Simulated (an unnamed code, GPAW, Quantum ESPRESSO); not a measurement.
AgAu: 4 runs at one level of theory

```
Au Ag
1.0
     2.93517    0.00000    0.00000
    -1.46758    2.54193    0.00000
     0.00000    0.00000    4.69691
Au Ag
1 1
Direct
  0.66667 0.33333 0.00000
  0.00000 0.00000 0.50000
```

The cell comes from a database or a generator and needn't be the stable form of this composition.

Alike in all runs: task band structure; functional PBEsol; k mesh 10 × 10 × 6; occupations fermi-dirac, width 0.05 eV; no spin polarisation; no spin-orbit coupling. Pressure is positive in compression and, in plane waves, holds the error of the finite cutoff.

```
                               program and potentials  plane-wave cutoff (eV)                                                                                 notes  pressure (GPa)
Quantum ESPRESSO, PseudoDojo 0.4.1 SR PBEsol standard                    1116                                               19 valence electrons an atom on average           -5.08
                    Quantum ESPRESSO, GBRV 1.5 PBEsol                     762                                               15 valence electrons an atom on average           -5.21
      unnamed, all-electron LAPW, scalar-relativistic                       -                                                                                     -           -4.88
    GPAW, PAW data sets generated for this functional                     600  14 valence electrons an atom on average; this data set often lies off other programs           -3.80
```

The pressure spans -5.21 (Quantum ESPRESSO, GBRV 1.5 PBEsol) to -3.80 GPa (GPAW, PAW data sets generated for this functional), with all-electron results at -4.88.

Differences between rows come from potentials, basis sets and numerical settings, since the functional is the same but for its coding. Runs on potential files found faulty are left out.

Wall times with 2 atoms in the input: PBEsol band structure in the unnamed code, 58 s on one thread of Intel Xeon at 2.7 GHz. Time covers all that its run computed. The hosts were shared, and the unnamed code was a development build. Quantum ESPRESSO was version 7.5.
